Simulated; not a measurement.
# A crystal of composition SnClF at more than one level of theory

Plane-wave PAW calculations, scalar-relativistic unless spin-orbit coupling is named; Γ-centred meshes, relaxations with the symmetry kept. Pressure is positive in compression. No spin polarisation at the first level.

Cutoff 420 eV; k points 4×4×2 on the computed 12-atom cell (Γ-centred); Gaussian smearing, width 0.02 eV; no spin polarisation.

Structure relaxed with PBE+D3(BJ):

```
Sn Cl F
1.0
     6.24900    0.00000    0.00000
     0.00000    4.33140    0.00000
     0.00000    0.00000    9.94649
Sn Cl F
4 4 4
Cartesian
  1.3619 1.0829 0.8668
  1.7626 3.2486 5.8400
  4.4864 1.0829 4.1065
  4.8871 3.2486 9.0797
  2.5427 1.0829 8.5152
  0.5818 3.2486 3.5420
  5.6672 1.0829 6.4045
  3.7063 3.2486 1.4313
  2.4445 1.0829 5.1227
  0.6800 3.2486 0.1495
  5.5690 1.0829 9.7970
  3.8045 3.2486 4.8238
```

Q: What changes with PBE (relaxed anew)?

A:
```tsv
level	cell	cutoff (eV)	k mesh	primitive cell	V (Å³/atom)	P (GPa; residual where relaxed)	gap on mesh (eV)
PBE+D3(BJ)	relaxed	420	4×4×2	a = 6.25 Å, b = 4.33 Å, c = 9.95 Å, α = 90.00°, β = 90.00°, γ = 90.00°	22.4	0.01	3.37
PBE	relaxed	420	4×4×2	a = 6.33 Å, b = 4.42 Å, c = 10.83 Å, α = 90.00°, β = 90.00°, γ = 90.00°	25.3	0.01	3.69
```

The volumes differ by 13 %: in a crystal of weakly bound units the cell follows the treatment of dispersion, and a level without it swells.

Cost: 2 runs of about 4.7 core-minutes in all, on Intel Xeon 6975P-C (Granite Rapids) (shared hosts).